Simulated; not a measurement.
Relaxed structure of SF6 on the (111) surface of HfO2, one molecule per 44.6 Å² (the molecule's atoms stand last):

```yaml
crystal:
  lattice:
    - [7.17414, 0.00000, 0.00000]
    - [-3.58707, 6.21299, 0.00000]
    - [0.00000, 0.00000, 28.48208]
  atoms:
    - { symbol: O, position: [0.50000, 0.50000, 0.28088] }
    - { symbol: O, position: [0.50000, 0.00000, 0.28088] }
    - { symbol: O, position: [0.00000, 0.50000, 0.28088] }
    - { symbol: O, position: [0.00000, 0.00000, 0.28088] }
    - { symbol: Hf, position: [0.33333, 0.16667, 0.30659] }
    - { symbol: Hf, position: [0.33333, 0.66667, 0.30659] }
    - { symbol: Hf, position: [0.83333, 0.16667, 0.30659] }
    - { symbol: Hf, position: [0.83333, 0.66667, 0.30659] }
    - { symbol: O, position: [0.66667, 0.33333, 0.33229] }
    - { symbol: O, position: [0.66667, 0.83333, 0.33229] }
    - { symbol: O, position: [0.16667, 0.33333, 0.33229] }
    - { symbol: O, position: [0.16667, 0.83333, 0.33229] }
    - { symbol: O, position: [0.83333, 0.66667, 0.38371] }
    - { symbol: O, position: [0.83333, 0.16667, 0.38371] }
    - { symbol: O, position: [0.33333, 0.66667, 0.38371] }
    - { symbol: O, position: [0.33333, 0.16667, 0.38371] }
    - { symbol: Hf, position: [0.66674, 0.33339, 0.40922] }
    - { symbol: Hf, position: [0.66673, 0.83337, 0.40922] }
    - { symbol: Hf, position: [0.16661, 0.33332, 0.40913] }
    - { symbol: Hf, position: [0.16651, 0.83325, 0.40912] }
    - { symbol: O, position: [0.99916, 0.49957, 0.43542] }
    - { symbol: O, position: [0.99916, 0.99960, 0.43542] }
    - { symbol: O, position: [0.50090, 0.50048, 0.43509] }
    - { symbol: O, position: [0.50073, 0.00036, 0.43521] }
    - { symbol: O, position: [0.16814, 0.83410, 0.48468] }
    - { symbol: O, position: [0.16867, 0.33435, 0.48460] }
    - { symbol: O, position: [0.66482, 0.83224, 0.48514] }
    - { symbol: O, position: [0.66477, 0.33262, 0.48513] }
    - { symbol: Hf, position: [0.00057, 0.50009, 0.51085] }
    - { symbol: Hf, position: [0.00063, 0.00051, 0.51085] }
    - { symbol: Hf, position: [0.49968, 0.49989, 0.51055] }
    - { symbol: Hf, position: [0.49881, 0.99946, 0.51063] }
    - { symbol: O, position: [0.33126, 0.66547, 0.53886] }
    - { symbol: O, position: [0.33120, 0.16580, 0.53885] }
    - { symbol: O, position: [0.83497, 0.66749, 0.53860] }
    - { symbol: O, position: [0.83562, 0.16791, 0.53810] }
    - { symbol: S, position: [0.65419, 0.06968, 0.66778] }
    - { symbol: F, position: [0.82130, 0.14091, 0.71018] }
    - { symbol: F, position: [0.48621, 0.99822, 0.62528] }
    - { symbol: F, position: [0.80001, 0.29727, 0.64329] }
    - { symbol: F, position: [0.50746, 0.84205, 0.69227] }
    - { symbol: F, position: [0.52477, 0.16416, 0.69484] }
    - { symbol: F, position: [0.78260, 0.97427, 0.64073] }
```

These are results of an electronic-structure code, DFT PBE+D3(BJ), scalar-relativistic, plane waves, PAW, not measurements. Cutoff 420 eV; k points 3×3×1 on the computed 43-atom cell (Γ-centred); Gaussian smearing, width 0.05 eV; no spin polarisation. A dipole correction removes the field between periodic images along c.

The slab and the molecular layer are also computed alone at these places.

Q: How does the adsorption energy per molecule split into interaction and deformation?

A: E_ads = -0.236 eV: interaction of the rigid parts -0.226 eV, deformation of the slab +0.006 eV, deformation of the molecule with its lateral interactions -0.015 eV.

Q: How much charge moves across the plane at z = 16.58 Å, midway between slab and molecule?

A: No net charge (under 0.01 e); half the integral of |Δρ| is 0.03 e.

Q: How does the density difference (whole less rigid parts, positive where electrons gather), summed over the plane, run along c?

A: (z (Å), Δρ (e/Å)): (6.08, 0.000), (6.38, 0.000), (6.53, 0.000), (6.82, 0.000), (6.97, 0.000), (7.27, 0.000), (7.57, 0.000), (7.71, 0.000), (8.01, 0.000), (8.31, 0.000), (8.46, 0.000), (8.75, 0.000), (8.90, 0.000), (9.20, 0.000), (9.49, 0.000), (9.64, 0.000), (9.94, 0.000), (10.24, 0.000), (10.38, 0.000), (10.68, 0.000), (10.83, 0.000), (11.13, 0.000), (11.42, 0.000), (11.57, 0.000), (11.87, 0.000), (12.16, 0.000), (12.31, 0.000), (12.61, 0.000), (12.76, 0.000), (13.05, 0.000), (13.35, 0.000), (13.50, 0.000), (13.80, 0.000), (14.09, 0.000), (14.24, 0.001), (14.54, 0.002), (14.69, 0.003), (14.98, 0.003), (15.28, -0.001), (15.43, 0.003), (15.72, 0.008), (16.02, 0.004), (16.17, 0.003), (16.47, 0.003), (16.61, 0.004), (16.91, 0.006), (17.21, 0.004), (17.36, -0.002), (17.65, -0.011), (17.95, 0.000), (18.10, -0.003), (18.39, -0.011), (18.54, -0.009), (18.84, -0.003), (19.14, 0.001), (19.28, 0.001), (19.58, -0.001), (19.88, -0.001), (20.03, -0.001), (20.32, -0.002), (20.47, -0.001), (20.77, -0.001), (21.06, 0.000), (21.21, 0.000), (21.51, 0.000), (21.81, 0.000), (21.95, 0.000), (22.25, 0.000), (22.40, 0.000), (22.70, 0.000)

The reference crystal is the fluorite-type form of HfO2, which isn't its usual structure.

Wall times, where recorded: PBE+D3(BJ) cell relaxation (3 atoms), 2.6 s on 4 threads; PBE+D3(BJ) single point (3 runs, 7 to 43 atoms), 4.9 to 58 s each on 4 threads; PBE+D3(BJ) relaxation (4 runs, 7 to 43 atoms), 11 s to 21 min each on 4 to 8 threads. They ran on Intel Xeon 6975P-C (Granite Rapids) or Intel Xeon Platinum 8488C (Sapphire Rapids). Launch command of the longest: `dft run input.yaml --threads 4 --pin off --max-ram 10240MiB --backend cpu --events-out ev --progress --plain --runs-dir out`. The times give a sense of scale, and aren't a controlled comparison. The hosts were shared, and the program was a development build.
